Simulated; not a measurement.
TePb:

```
Pb Te
1.0
     0.00000    3.23100    3.23100
     3.23100    0.00000    3.23100
     3.23100    3.23100    0.00000
Pb Te
1 1
Direct
  0.00000 0.00000 0.00000
  0.50000 0.50000 0.50000
```

```yaml
Program: an electronic-structure code
Task: relaxation of cell and atoms
Functional: RPBE
Dispersion: D3(BJ)
Potentials_or_basis: built-in PAW
Cutoff: "420 eV (not typed: the program's choice for these potentials)"
k_mesh: 7 × 7 × 7
Occupations: fermi-dirac, width 0.05 eV
Spin: no spin polarisation
```

At the start: volume 33.73 Å³/atom.

**Question.** How do energy, volume and symmetry change on relaxing?

**Answer.** It ends after 6 steps and the volume is 26.98 Å³/atom (-20.0 %); space group Fm-3m (No. 225, to 0.05 Å).

The path:
| step | energy change (eV) | largest force (eV/Å) | volume (Å³) |
| --- | --- | --- | --- |
| 1 | 0.0000 | 0.0000 | 67.46 |
| 2 | -0.4779 | 0.0000 | 58.07 |
| 3 | -0.5234 | 0.0000 | 51.82 |
| 4 | -0.5449 | 0.0000 | 54.15 |
| 5 | -0.5451 | 0.0000 | 53.96 |
| 6 | -0.5436 | 0.0000 | 53.96 |

Final structure:
```cif
data_structure
_symmetry_space_group_name_H-M 'P 1'
_symmetry_Int_Tables_number 1
_cell_length_a 4.2416
_cell_length_b 4.2416
_cell_length_c 4.2416
_cell_angle_alpha 60.000
_cell_angle_beta 60.000
_cell_angle_gamma 60.000
_cell_volume 53.96
loop_
_atom_site_label
_atom_site_type_symbol
_atom_site_fract_x
_atom_site_fract_y
_atom_site_fract_z
_atom_site_occupancy
Pb1 Pb 0.00000 0.00000 0.00000 1
Te1 Te 0.50000 0.50000 0.50000 1
```

Caveat: the volume moved by over 15 %; the plane-wave basis is chosen anew once the cell has moved, so the energies of steps on either side of that aren't comparable; the volume moved by -20 % from the deposited cell, more than functionals usually miss; the PAW data sets come from PBE, with cores solved anew for the run's functional, which leaves a small shift of forces and pressure.

Run time: the RPBE+D3(BJ) cell relaxation behind this (2 atoms in its input) took 9.8 s on 2 threads of Arm Neoverse N1, with a peak memory of 0.35 GiB. The command was `dft run input.yaml --threads 2 --pin off --max-ram 5632MiB --backend cpu --events-out ev --progress --plain --runs-dir out`. The host was shared with other jobs. The program was a development build.
